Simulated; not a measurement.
# Polymorphs of BPd₂

Level of theory: DFT PBE, scalar-relativistic, plane waves, PAW. All cells share a 420 eV cutoff and Γ-centred k meshes spaced at most 0.3 Å⁻¹ (0.19 for metals, 2π included).

Temperature and zero-point effects are left out. The comparison covers the computed candidates alone. The k mesh leaves about 4 meV/atom of noise in metals. No run is spin-polarised.

```tsv
#	started from	space group	atoms	V (Å³/atom)	ΔE (meV/atom)	gap on mesh (eV)
1	database cell	Pnnm (No. 58)	6	12.9	0	0.00
2	rutile type	P4_2/mnm (No. 136)	6	13.2	22	0.00
3	cadmium chloride type	R-3m (No. 166)	3	13.0	69	0.00
4	fluorite type	Fm-3m (No. 225)	3	12.8	133	0.00
5	sites of a reported Li2Pt cell	P6/mmm (No. 191)	3	13.8	1343	0.00
```

The lowest structure: Space group Pnnm (No. 58), orthorhombic, a = 4.772 Å, b = 5.143 Å, c = 3.156 Å. Around B lie 6 Pd at 2.12–2.15 Å; Pd is coordinated by 3 B at 2.12–2.15 Å. Its energy against the elements is -0.27 eV/atom. The zero of energy is the lowest elemental structures computed at the same level; no fitted shifts are applied.

```
B Pd
1.0
     4.77223    0.00000    0.00000
     0.00000    5.14337    0.00000
     0.00000    0.00000    3.15626
B Pd
2 4
Cartesian
  0.0000 0.0000 0.0000
  2.3861 2.5717 1.5781
  1.2216 1.7640 0.0000
  3.5506 3.3793 0.0000
  3.6077 0.8076 1.5781
  1.1645 4.3357 1.5781
```

The second: Space group P4_2/mnm (No. 136), tetragonal, a = 4.999 Å, c = 3.165 Å. B has 6 Pd at 2.12–2.13 Å; Pd is coordinated by 3 B at 2.12–2.13 Å.

Timing: 10 of the runs behind this needed 0.82 s to 3.2 min of wall time each (median 36 s), on 1 to 8 threads of various Arm Neoverse and Intel Xeon processors (where recorded). Launch command of the longest: `dft run input.yaml --threads 1 --pin off --max-ram 2560MiB --backend cpu --events-out ev --progress --plain --runs-dir out`. Some hosts were shared, so the times are rough. The program was a development build.
